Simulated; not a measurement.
# Two runs on YP

The cell is COD entry 1537922, as deposited and not checked against the literature; nothing was relaxed. The listed cell was then made from it by scaling, straining or moving an atom.

First run: DFT, LDA, all-electron LAPW, scalar-relativistic.

Command: `dft run input.yaml --threads 1 --pin off --max-ram 2048MiB --backend cpu --events-out ev --progress --plain --runs-dir out` The run took 7.5 s on 1 thread of Arm Neoverse V1 (shared host), peak memory 0.27 GiB.

```yaml
crystal:
  lattice:
    - [0.0, 2.792738553, 2.792738553]
    - [2.792738553, 0.0, 2.792738553]
    - [2.792738553, 2.792738553, 0.0]
  atoms:
    - { symbol: "Y", position: [0.5, 0.5, 0.5] }
    - { symbol: P, position: [0.0, 0.0, 0.0] }
kpoints:
  mp_grid: { grid: [10, 10, 10] }
scf:
  occupations: { method: fermi_dirac, width: 0.05 }
hamiltonian:
  xc: lda
  pseudopotentials: { kind: all_electron, lapw: { basis_error: 0.001 } }
output:
  forces: true
  stress: true
  eigenvalues: true
```

Result: converged; pressure -1.33 GPa; no gap on the k mesh; 6 SCF iterations.

The input is then changed:

```diff
@@ -12,5 +12,5 @@
   occupations: { method: fermi_dirac, width: 0.05 }
 hamiltonian:
-  xc: lda
+  xc: revpbe
   pseudopotentials: { kind: all_electron, lapw: { basis_error: 0.001 } }
 output:
@@ -18,3 +18,5 @@
   stress: true
   eigenvalues: true
+magnetization:
+  spin_polarized: true
```

(1) Predict the outcome of the changed run.

Results:

(1) It converged; pressure 5.82 GPa; moment 0.00 μB; 11 SCF iterations.
